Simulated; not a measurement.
# MgTl under changes of volume

One of the cells (23.877 Å³/atom); the others are scaled copies at fixed shape and fractional positions:

```
Tl Mg
1.0
     3.62800    0.00000    0.00000
     0.00000    3.62800    0.00000
     0.00000    0.00000    3.62800
Tl Mg
1 1
Direct
  0.50000 0.50000 0.50000
  0.00000 0.00000 0.00000
```

```yaml
Program: an electronic-structure code
Functional: PBEsol
Potentials_or_basis: JTH PAW
Cutoff: "1800 eV (not typed: the program's choice for these potentials)"
k_mesh: 7 × 7 × 7
Occupations: fermi-dirac, width 0.05 eV
Spin: no spin polarisation
```

```tsv
volume (Å³/atom)	energy over the lowest point (meV/atom)	pressure (GPa)
22.444	5.17	1.9
22.922	1.07	0.9
23.399	0.00	-0.1
23.877	1.64	-0.9
24.354	5.69	-1.7
24.832	11.89	-2.3
25.309	?	?
```

Task: What does the run at 25.309 Å³/atom give?

Result: Energy over the lowest point 19.98 meV/atom; pressure -2.8 GPa.

Worked out: A Birch-Murnaghan fit of order 3 (a polynomial in V^(-2/3)) to the other rows has its minimum at 23.34 Å³/atom with B0 = V·E''(V) = 45 GPa and B' = 4.6. It gives 20.00 meV/atom at 25.309 Å³/atom, against the run's 19.98, and -dE/dV = -3.0 GPa, against -2.8.

Energies are extrapolated to zero smearing.

Run times: 7 timed runs behind this (PBEsol single point; inputs of 2 atoms) took 2.8 to 5.1 s of wall time each (median 3 s), on 2 threads of Intel Xeon Platinum 8259CL (Skylake/Cascade Lake). The hosts were shared with other jobs. The program was a development build.
